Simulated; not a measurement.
Runs of the program on SrFeO3. It takes space group Pm-3m (No. 221, cubic). The conventional cell has a = 3.829 Å, b = 3.829 Å, c = 3.829 Å, α = 90.00°, β = 90.00°, γ = 90.00°. Sr (site symmetry m-3m) is surrounded by 12 O at 2.71 Å. Around Fe (site symmetry m-3m) lie 6 O at 1.91 Å. O (site symmetry 4/mmm) is surrounded by 2 Fe at 1.91 Å. The cell is a database's computed one.

```tsv
task	level	cell	cutoff (eV)	points for each segment of the path	gap on the mesh (eV)	pressure (GPa)	moment (μB)	relaxed volume (Å³/atom)
relaxation of cell and atoms	RPBE	relaxed	420	-	none	0.0	3.81	11.85
band structure	r2SCAN	as given	500	14	none	(a)	(b)	-
relaxation of cell and atoms	revPBE+D3(BJ)	relaxed	420	-	none	0.0	3.40	(c)
relaxation of cell and atoms	RPBE+D4	relaxed	420	-	none	0.0	3.73	11.40
relaxation of cell and atoms	RPBE+D3(BJ)	relaxed	420	-	none	0.0	3.14	10.29
```

Alike in all rows: potentials or basis built-in PAW; spin collinear, ferromagnetic start; k mesh 7 × 7 × 7; smearing fermi-dirac 0.05 eV.

**Question.** Fill in the values left out.

**Answer.** (a) -0.2; (b) 3.90; (c) 11.18.

Caveats: a cell with one magnetic atom can't hold antiferromagnetic order, which such compounds often take; semilocal functionals often make such compounds metallic where correlation or magnetic order opens a gap, which also shifts bond lengths; the PAW data sets come from PBE, with cores solved anew for the run's functional, which leaves a small shift of forces and pressure; the plane-wave basis is chosen anew once the cell has moved, so the energies of steps on either side of that aren't comparable (some runs); pairwise dispersion overbinds metals, which lowers pressure and volume (some runs); the magnetic or orbital state may not be the lowest (some runs).

A k mesh can miss the band edges, and the runs leave out spin-orbit coupling on Sr.

A gap of «none» marks a metal or a gap under the smearing width.

Runs at the PBE level aren't shown here.

Wall-clock times with 5 atoms in the input: revPBE+D3(BJ) cell relaxation, 27 s; r2SCAN band structure, 28 s; RPBE cell relaxation, 29 s; RPBE+D3(BJ) cell relaxation, 40 s; RPBE+D4 cell relaxation, 47 s. They ran on one thread of Intel Xeon at 2.3 GHz. Launch command: `dft run input.yaml --threads 1 --pin off --max-ram 3584MiB --backend cpu --events-out ev --progress --plain --runs-dir out`. This isn't a like-for-like benchmark. The hosts were shared, and the program was a development build.
